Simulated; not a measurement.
Molecular dynamics on a 2×2×2 supercell (16 atoms) of LaSb (Fm-3m), relaxed with r2SCAN. Forces come from PBE in a plane-wave code: Langevin thermostat and barostat (NPT), 1300 K, steps of 2 fs. Computed, non-magnetic; the trajectory is short and the cell small, so nothing here is a converged average.

```yaml
crystal:
  lattice:
    - [0.0, 6.5627699969, 6.5627699969]
    - [6.5627699969, 0.0, 6.5627699969]
    - [6.5627699969, 6.5627699969, 0.0]
  atoms:
    - { symbol: La, position: [0.0, 0.0, 0.0] }
    - { symbol: Sb, position: [0.25, 0.25, 0.25] }
    - { symbol: La, position: [0.0, 0.0, 0.5] }
    - { symbol: Sb, position: [0.25, 0.25, 0.75] }
    - { symbol: La, position: [0.0, 0.5, 0.0] }
    - { symbol: Sb, position: [0.25, 0.75, 0.25] }
    - { symbol: La, position: [0.0, 0.5, 0.5] }
    - { symbol: Sb, position: [0.25, 0.75, 0.75] }
    - { symbol: La, position: [0.5, 0.0, 0.0] }
    - { symbol: Sb, position: [0.75, 0.25, 0.25] }
    - { symbol: La, position: [0.5, 0.0, 0.5] }
    - { symbol: Sb, position: [0.75, 0.25, 0.75] }
    - { symbol: La, position: [0.5, 0.5, 0.0] }
    - { symbol: Sb, position: [0.75, 0.75, 0.25] }
    - { symbol: La, position: [0.5, 0.5, 0.5] }
    - { symbol: Sb, position: [0.75, 0.75, 0.75] }
kpoints:
  mp_grid: { grid: [2, 2, 2] }
hamiltonian:
  xc: pbe
scf:
  occupations: { method: fermi_dirac, width: 0.112 }
md:
  ensemble: npt_langevin
  temperature: 1300
  timestep: 2.0
  n_steps: 40
  initial_velocities: maxwell_boltzmann
  seed: 9183
```

Run as `dft run input.yaml --threads 4 --pin off --max-ram 3686MiB --backend cpu --events-out ev --progress --plain --runs-dir out`. It ended after 7.6 min on 4 threads of Arm Neoverse N1, with other jobs on the host, load about 0.9 per core; peak host memory 2.4 GiB.

```
step  t (fs)  T (K)  free energy F from step 0 (meV/atom)  kinetic energy (meV/atom)  pressure (GPa)  volume (Å³/atom)  largest force (eV/Å)
   0       0   1219                                   0.0                      157.5            0.25             35.33                  0.00
   1       2   1165                                   0.2                      150.6            0.24             35.33                  0.07
   2       4   1119                                   0.7                      144.7            0.24             35.32                  0.14
   3       6   1191                                   1.7                      154.0            0.29             35.31                  0.21
   4       8   1253                                   3.0                      162.0            0.33             35.31                  0.27
   5      10   1225                                   4.6                      158.4            0.34             35.31                  0.34
   6      12   1280                                   6.6                      165.5            0.38             35.32                  0.40
   7      14   1291                                   8.9                      166.9            0.39             35.33                  0.45
   8      16   1179                                  11.4                      152.4            0.35             35.36                  0.50
   9      18   1169                                  14.3                      151.1            0.35             35.37                  0.54
  10      20   1221                                  17.5                      157.8            0.37             35.40                  0.59
  11      22   1231                                  21.0                      159.1            0.38             35.42                  0.67
  12      24   1266                                  24.9                      163.7            0.41             35.44                  0.76
  13      26   1167                                  29.1                      150.8            0.39             35.47                  0.83
  14      28    981                                  33.3                      126.9            0.33             35.49                  0.91
  15      30    978                                  37.7                      126.4            0.33             35.53                  0.98
  16      32    895                                  42.2                      115.7            0.31             35.56                  1.05
  17      34    839                                  46.8                      108.5            0.30             35.59                  1.11
  18      36    816                                  51.2                      105.5            0.29             35.63                  1.17
  19      38    771                                  55.3                       99.7            0.27             35.67                  1.23
  20      40    885                                  59.5                      114.4            0.31             35.70                  1.29
  21      42    866                                  63.7                      112.0            0.29             35.74                  1.36
  22      44    843                                  68.1                      108.9            0.28             35.78                  1.44
```

The temperature starts at 1219 K, is lowest at step 19 (771 K, 38 fs) and ends at 843 K. The thermostat hasn't had time to restore it. The atoms start on their lattice sites with kinetic energy alone, so much of it first passes into potential energy. The job's limit cut the run after 22 of 40 steps.

Positions (Å) and forces (eV/Å) at step 22:
```
cell (Å): 0.000 6.590 6.590; 6.590 0.000 6.590; 6.590 6.590 0.000
La  -0.025  -0.093   0.046    -0.482   0.019  -0.341
Sb   3.395   3.252   3.373    -0.343   0.333  -0.334
La   3.285   3.237  -0.013     0.270   0.207   0.068
Sb   6.644   6.678   3.208    -0.207  -0.177   0.098
La   3.278   0.129   3.119     0.268  -0.578   0.368
Sb   6.574   3.431   6.651     0.122  -1.079  -0.054
La   6.687   3.249   3.337    -0.669   0.267  -0.067
Sb   9.834   6.679   6.403     0.375  -0.515   0.252
La  -0.053   3.362   3.230     0.079  -0.150   0.506
Sb   3.082   6.483   6.419     0.743   0.497   0.376
La   3.187   6.512   3.261     1.052   0.184  -0.376
Sb   6.661   9.543   6.762    -0.434   1.253  -0.552
La   3.336   3.342   6.631    -0.203  -0.433  -0.075
Sb   6.781   6.651   9.897    -1.233  -0.373  -0.121
La   6.672   6.477   6.424    -0.340   0.460   0.308
Sb   9.759   9.881   9.928     1.002   0.086  -0.056
```
